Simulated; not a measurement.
Ca2Si: field gradients at two levels of theory

Cell: a Materials Project structure (computed, not necessarily an observed phase), atoms as given.

Space group Pnma (No. 62); a = 7.6055, b = 4.8322, c = 9.0219 Å.

```csv
site,Wyckoff,site symmetry,x,y,z
Ca1,4c,.m.,0.3457,0.7500,0.0751
Ca5,4c,.m.,0.0191,0.2500,0.1786
Si,4c,.m.,0.7531,0.2500,0.6040
```

One atom of each set is listed.

First run. Computed with an electronic-structure code: DFT, PBE, plane waves and PAW, scalar-relativistic, 420 eV cutoff, Γ-centred 4×6×3 k-points, Fermi–Dirac smearing 0.02 eV.

| site | V_zz (10²¹ V/m²) | η |
| --- | --- | --- |
| Ca1 | 1.23 | 0.03 |
| Ca5 | 0.94 | 0.51 |
| Si | 0.48 | 0.59 |

Second run. The same atoms and settings, except that the functional is r2SCAN and the cutoff is 500 eV.

(1) Given the first result, estimate the second.

## Answers

(1) 

| site | V_zz | η | change of V_zz |
| --- | --- | --- | --- |
| Ca1 | 1.32 | 0.10 | +0.09 |
| Ca5 | 1.03 | 0.45 | +0.09 |
| Si | 0.47 | 0.51 | -0.01 |

The largest change of V_zz is on Ca1, from 1.23 to 1.32. In per cent, |V_zz| changes by +7 to +9 on Ca (all sites that start above 0.5).

For the first run: With a gap of 0.3 eV on this mesh, small gradients can still move by 0.1 × 10²¹ V/m² or more as the k-mesh gets denser.
For the second run: With a gap of 0.5 eV on this mesh, small gradients can still move by 0.1 × 10²¹ V/m² or more as the k-mesh gets denser.

Run times: of two timed runs behind this (inputs of 12 atoms), the shorter took 16 s of wall time and the longer 33 s, on one thread of Intel Xeon 6975P-C (Granite Rapids). Launch command: `dft run input.yaml --threads 1 --pin off --max-ram 2560MiB --backend cpu --events-out ev --progress --plain --runs-dir out`. The hosts were shared, so the times are rough. The program was a development build.
